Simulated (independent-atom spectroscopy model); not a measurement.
Simulated for a thin foil from relativistic binary-encounter-Bethe cross sections with tabulated yields, Coster-Kronig feeding and branching; no absorption or detector response. Only a fixed set of main lines is modelled (Kα, Kβ; from Sc Lℓ, Lη, Lα, Lβ1-4,6,15, Lγ1-3; from Gd Mα and Mβ, which are rough), and Siegbahn partners within 80 eV are merged at their weighted mean. Lines under 0.5 % are left out. Conditions: 300 keV beam, spectrum up to 20 keV.

Question: Which composition gives this spectrum?

| energy (keV) | relative intensity |
| --- | --- |
| 0.957 | 5.2 |
| 0.984 | 2.2 |
| 1.098 | 100.0 |
| 1.125 | 45.6 |
| 1.193 | 5.6 |
| 1.902 | 1.5 |
| 2.166 | 38.3 |
| 2.257 | 13.7 |
| 2.329 | 3.1 |
| 2.367 | 0.93 |
| 9.243 | 98.2 |
| 10.263 | 13.8 |
| 16.521 | 6.8 |
| 16.615 | 13.0 |
| 18.617 | 3.3 |

In this model the signal per atom, relative to the largest, is 0.871 for the peak at 1.098, 1.00 for the peak at 2.166.

A. Nb₅Ga₃
B. NbGa₃
C. Nb₃Ga₂
D. Nb₃Ga

Answer: B. Assignments: 0.957 Ga Lℓ, 0.984 Ga Lη, 1.098 Ga Lα1,2, 1.125 Ga Lβ1, 1.193 Ga Lβ3,4, 1.902 Nb Lℓ, 2.166 Nb Lα1,2, 2.257 Nb Lβ1, 2.329 Nb Lβ3,4, 2.367 Nb Lβ2,15, 9.243 Ga Kα1,2, 10.263 Ga Kβ1,3, 16.521 Nb Kα2, 16.615 Nb Kα1, 18.617 Nb Kβ1,3. Intensity over signal per atom gives Ga 100.0/0.871 ≈ 110, Nb 38.3/1.00 ≈ 38, in the ratio 3 : 1.
